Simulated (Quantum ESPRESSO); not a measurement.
## TiSeS: Wannier functions with PBEsol

TiSeS:

```
CELL_PARAMETERS angstrom
3.48827 0.00000 0.00000
-1.74413 3.02093 0.00000
0.00000 0.00000 6.18189
ATOMIC_POSITIONS crystal
Se 0.66667 0.33333 0.24321
Ti 0.33333 0.66667 0.98598
S 0.00000 0.00000 0.77081
```

The cell comes from a database or a generator and needn't be the stable form of this composition.

| Item | Value |
| --- | --- |
| Program | Quantum ESPRESSO 7.5 |
| Task | Wannier functions |
| Functional | PBEsol |
| Potentials or basis | GBRV 1.5 PBEsol |
| Cutoff | 612 eV |
| Density cutoff | 4898 eV |
| k mesh | 7 × 7 × 4 |
| Occupations | fermi-dirac, width 0.05 eV |
| Spin | no spin polarisation |
| Mixing beta | 0.5 |
| Most SCF iterations | 120 |
| SCF threshold | 6e-10 Ry |
| k mesh for the Wannier functions | 5 × 5 × 3 |
| Projections | Se sp, Ti spd, S sp |

```yaml
Pressure: -2.8 GPa
Largest_force: 0.170 eV/Å
Band_gap_on_the_k_mesh: none (metal or under the smearing width)
Total_Wannier_spread: 19.76 Å² over 17 functions
RMS_miss_of_the_Wannier_bands: 0.008 eV
```

Forces on the atoms (eV/Å):
```
Se   0.000  0.000  0.067
Ti   0.000  0.000 -0.170
S    0.000  0.000  0.102
```

Stress tensor (GPa, compression positive):
```
-3.75  0.00  0.00
 0.00 -3.75  0.00
 0.00  0.00 -0.97
```

Levels at the corners of the path, in eV from the Fermi level:
| point | band 8 | band 9 | band 10 | band 11 | band 12 | band 13 | band 14 | band 15 | band 16 | band 17 |
| --- | --- | --- | --- | --- | --- | --- | --- | --- | --- | --- |
| Γ | -2.80 | -2.80 | -0.49 | 0.29 | 0.29 | 0.37 | 0.37 | 0.86 | 3.48 | 3.48 |
| M | -3.96 | -2.93 | -2.74 | -2.40 | -1.34 | 0.11 | 1.33 | 1.68 | 3.43 | 3.60 |
| K | -4.26 | -3.98 | -2.68 | -2.57 | -2.44 | 0.99 | 1.43 | 1.65 | 2.67 | 2.91 |
| Γ | -2.80 | -2.80 | -0.49 | 0.29 | 0.29 | 0.37 | 0.37 | 0.86 | 3.48 | 3.48 |
| A | -2.78 | -2.78 | -2.31 | 0.20 | 0.20 | 0.37 | 0.37 | 1.26 | 3.64 | 3.64 |
| L | -4.41 | -2.82 | -2.81 | -1.56 | -1.19 | -0.08 | 1.33 | 1.65 | 3.32 | 3.86 |
| H | -4.24 | -4.02 | -2.97 | -2.25 | -2.23 | 0.98 | 1.27 | 1.36 | 3.09 | 3.55 |
| A | -2.78 | -2.78 | -2.31 | 0.20 | 0.20 | 0.37 | 0.37 | 1.26 | 3.64 | 3.64 |
| L | -4.41 | -2.82 | -2.81 | -1.56 | -1.19 | -0.08 | 1.33 | 1.65 | 3.32 | 3.86 |
| M | -3.96 | -2.93 | -2.74 | -2.40 | -1.34 | 0.11 | 1.33 | 1.68 | 3.43 | 3.60 |
| K | -4.26 | -3.98 | -2.68 | -2.57 | -2.44 | 0.99 | 1.43 | 1.65 | 2.67 | 2.91 |
| H | -4.24 | -4.02 | -2.97 | -2.25 | -2.23 | 0.98 | 1.27 | 1.36 | 3.09 | 3.55 |

Wannier functions:
| function | nearest atom | distance (Å) | spread (Å²) | on-site energy from the reference level (eV) |
| --- | --- | --- | --- | --- |
| 1 | 1 Se | 0.48 | 1.12 | -3.59 |
| 2 | 1 Se | 0.57 | 1.11 | -2.36 |
| 3 | 1 Se | 0.57 | 1.11 | -2.36 |
| 4 | 1 Se | 0.57 | 1.11 | -2.36 |
| 5 | 3 S | 0.82 | 1.30 | -0.29 |
| 6 | 2 Ti | 1.47 | 1.80 | 5.72 |
| 7 | 3 S | 0.82 | 1.30 | -0.29 |
| 8 | 3 S | 0.82 | 1.30 | -0.29 |
| 9 | 2 Ti | 0.15 | 0.86 | 1.61 |
| 10 | 2 Ti | 0.06 | 0.77 | 1.38 |
| 11 | 2 Ti | 0.06 | 0.77 | 1.39 |
| 12 | 2 Ti | 0.11 | 0.91 | 1.04 |
| 13 | 2 Ti | 0.11 | 0.91 | 1.04 |
| 14 | 3 S | 1.58 | 2.03 | 5.91 |
| 15 | 3 S | 0.70 | 1.12 | 0.50 |
| 16 | 3 S | 0.70 | 1.12 | 0.50 |
| 17 | 3 S | 0.70 | 1.12 | 0.50 |

Parts of the spread (Å²): invariant 16.94, diagonal 0.021, off-diagonal 2.80, total 19.76. Against the direct bands the interpolation misses by 8 meV (root mean square) and 47 meV at most, for states up to 1 eV over the reference level.

Wall time 4.5 min on 1 thread of Intel(R) Xeon(R) 6975P-C (Granite Rapids) (shared host), peak memory 0.24 GiB.

Caveat: the k mesh is coarse; the Wannier minimisation didn't converge; this functional lacks dispersion, which binds the layers, so the pressure and a relaxed spacing across them are unreliable.
